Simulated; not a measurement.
## TiZn$_{3}$ under pressure: fit and missing row

TiZn$_{3}$, Pm-3m, a = 3.855 Å. The structure is a COD entry; whether it is the stable form wasn't checked. The program: PBEsol, PAW, 420 eV, Γ-centred 10×10×10 mesh on 4 atoms, Gaussian smearing 0.10 eV; no spin polarisation. Cell and atoms are relaxed at each pressure, and no other structure is tried, so the rows at high pressure may lie past a change of phase.

| V (Å³/atom) | P (GPa) |
| --- | --- |
| ? | 90.03 |
| 11.186 | 50.01 |
| 12.288 | 25.00 |
| 13.141 | 12.03 |
| 13.857 | 4.08 |
| 14.199 | 1.01 |
| 14.324 | -0.02 |
| 14.450 | -1.00 |

**Question.** Take V0 = 14.324 Å³/atom, count pressures from its P0 = -0.02 GPa, fit the third-order Birch–Murnaghan form to the other rows, and predict the missing volume.

**Answer.** With the Eulerian strain f = ½[(V0/V)^(2/3) − 1] and y = (P − P0)/[3f(1 + 2f)^(5/2)], the form is the line y = B0 + 1.5 B0 (B0′ − 4) f. Rows (f, y): 0.08961, 123.2; 0.05381, 120.0; 0.02957, 117.7; 0.01117, 115.8; 0.00293, 115.5; -0.00291, 113.9. Means f = 0.03070, y = 117.68; Σ(Δf)² = 0.006288, ΣΔfΔy = 0.6031; the slope is their ratio. y = 114.7 + 95.91 f GPa, so B0 = 114.7 GPa and B0′ = 4 + 2 × (95.91)/(3 × 114.7) = 4.56. P = 90.03 GPa is met at f = 0.13151 (y = 127.31), so V = V0 (1 + 2f)^(−3/2) = 10.091 Å³/atom. The run gave 10.080 Å³/atom, so the fit is 0.011 Å³/atom too high, 0.25 % of the span of the series, against an rms of 0.001 Å³/atom on the fitted rows. The row lies outside the fitted range. The points of y bend away from a line: a fourth-order term fitted to them gives P = 89.80 GPa at this row's volume (the line 90.55, the run 90.03).

Spin polarisation was left out, and a magnetic state may lie lower. The mesh isn't the same in all rows (10×10×10, 12×12×12).

Time and hardware: 8 of the runs behind this (inputs of 4 atoms) took 7.8 to 32 s of wall time each (median 15 s), on one thread of Arm Neoverse V1 or Intel Xeon Platinum 8488C (Sapphire Rapids). Among them: PBEsol cell relaxation, 32 s. Launch command: `dft run input.yaml --threads 1 --pin off --max-ram 2560MiB --backend cpu --events-out ev --progress --plain --runs-dir out`. The hosts were shared, and the program was a development build.
